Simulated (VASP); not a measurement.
**ZnO under changes of volume**

One of the cells (12.647 Å³/atom); the others are scaled copies at fixed shape and fractional positions:

```
Zn O
1.0
     0.00000    2.32983    2.32983
     2.32983    0.00000    2.32983
     2.32983    2.32983    0.00000
Zn O
1 1
Direct
  0.00000 0.00000 0.00000
  0.75000 0.75000 0.75000
```

Measurements of this composition are mostly on another form, of space group No. 186.

* Program: VASP 6.6.1
* Functional: PBE
* Potentials or basis: VASP PAW PBE potentials, release 64 (Zn, O)
* Cutoff: 520 eV
* k mesh: 10 × 10 × 10
* Occupations: fermi-dirac, width 0.05 eV
* Spin: no spin polarisation

```csv
volume (Å³/atom),energy over the lowest point (meV/atom),pressure (GPa),gap on the mesh (eV)
11.655,18.90,9.1,0.70
11.903,7.20,5.7,0.67
12.151,0.47,2.7,0.64
12.647,0.00,-2.5,0.59
12.895,?,?,?
13.142,13.86,-6.6,0.53
```

Problem. What does the run at 12.895 Å³/atom give?

Solution. Energy over the lowest point 5.32 meV/atom; pressure -4.7 GPa; gap on the mesh 0.56 eV.

Worked out: A Birch-Murnaghan fit of order 3 (a polynomial in V^(-2/3)) to the other rows has its minimum at 12.41 Å³/atom with B0 = V·E''(V) = 129 GPa and B' = 4.5. It gives 5.34 meV/atom at 12.895 Å³/atom, against the run's 5.32, and -dE/dV = -4.5 GPa, against -4.7. A straight line through the other rows of the gap, of slope -1.4 eV per unit of ln V (its deformation potential), gives 0.56 eV, against the run's 0.56.

Energies are extrapolated to zero smearing.

Timing: 6 timed runs behind this (PBE equation of state; inputs of 2 atoms) needed 8.7 to 16 s of wall time each (median 12 s), on one MPI rank of Intel Xeon Platinum 8559C (Emerald Rapids). Launch command: `mpirun -np 1 vasp_std > vasp.out`. The hosts were shared with other jobs.
